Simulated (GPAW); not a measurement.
Crystal: MoP.

```xyz
2
Lattice="3.2230 0.0000 0.0000 -1.6115 2.7912 0.0000 0.0000 0.0000 3.1910" Properties=species:S:1:pos:R:3 pbc="T T T"
Mo    0.0000    0.0000    0.0000
P     0.0000    1.8608    1.5955
```

| Property | Result |
| --- | --- |
| Program | GPAW 26.7.0 |
| Task | relaxation of cell and atoms |
| Functional | PBEsol |
| Potentials or basis | PAW data sets generated in the run's folder for this functional |
| Cutoff | 600 eV |
| Basis | pw |
| k mesh | 10 × 10 × 8 |
| Occupations | fermi-dirac, width 0.05 eV |
| Spin | no spin polarisation |

At the start: pressure -3.5 GPa; volume 14.35 Å³/atom.

Problem. How do energy, volume and symmetry change on relaxing?

Solution. Over 3 steps the energy falls by 2.3 meV/atom and the volume is 14.14 Å³/atom (-1.5 %); space group P-6m2 (No. 187, to 0.05 Å).

Step by step:
```tsv
step	energy change (eV)	largest force (eV/Å)	pressure (GPa)	volume (Å³)
1	0.0000	0.0000	-3.46	28.71
2	-0.0032	0.0000	-1.91	28.52
3	-0.0045	0.0000	0.02	28.29
```

Final structure:
```
Mo P
1.0
     3.20891    0.00000    0.00000
    -1.60446    2.77900    0.00000
     0.00000    0.00000    3.17214
Mo P
1 1
Direct
  0.00000 0.00000 0.00000
  0.33333 0.66667 0.50000
```

Caveat: the real-space grid changes only in steps as the cell moves.

Run time: the PBEsol cell relaxation behind this (2 atoms in its input) needed 63 s (wall time) on one thread of Arm Neoverse V1. The host was shared, so the time is rough.
